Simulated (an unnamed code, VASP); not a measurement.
**One calculation of TlCl, two programs**

```
CELL_PARAMETERS angstrom
0.00000 3.09843 3.09843
3.09843 0.00000 3.09843
3.09843 3.09843 0.00000
ATOMIC_POSITIONS crystal
Tl 0.00000 0.00000 0.00000
Cl 0.50000 0.50000 0.50000
```

The cell comes from a database or a generator and needn't be the stable form of this composition.

Alike in both runs: functional LDA; k mesh 8 × 8 × 8; occupations gaussian, width 0.02 eV; no spin polarisation.

The unnamed code relaxed the structure, and its values are those at the end. VASP's run is a single point on that final structure, the one shown.

|  | VASP | unnamed code |
| --- | --- | --- |
| version | VASP 6.6.1 | unnamed code |
| potentials or method | VASP PAW LDA potentials, release 64 (Tl_d, Cl) | scalar-relativistic, plane waves, PAW |
| plane-wave cutoff (eV) | 520 | 420 |
| valence electrons in the cell | 20 | 20 |

VASP gave:

```
gap on the k mesh at the Fermi level (eV) : 1.70
least direct gap on the mesh (eV)         : 1.70
pressure (GPa)                            : 0.0
```

Question: Which values does the unnamed code return?

Answer: gap on the k mesh at the Fermi level (eV): 1.73; least direct gap on the mesh (eV): 1.73; pressure (GPa): 0.0.

Caveats: spin-orbit coupling is left out, which as a rule narrows the gap of such compounds by several tenths of an eV. LDA gaps usually lie below the measured ones, often by a third to a half. A k mesh can miss the band edges.
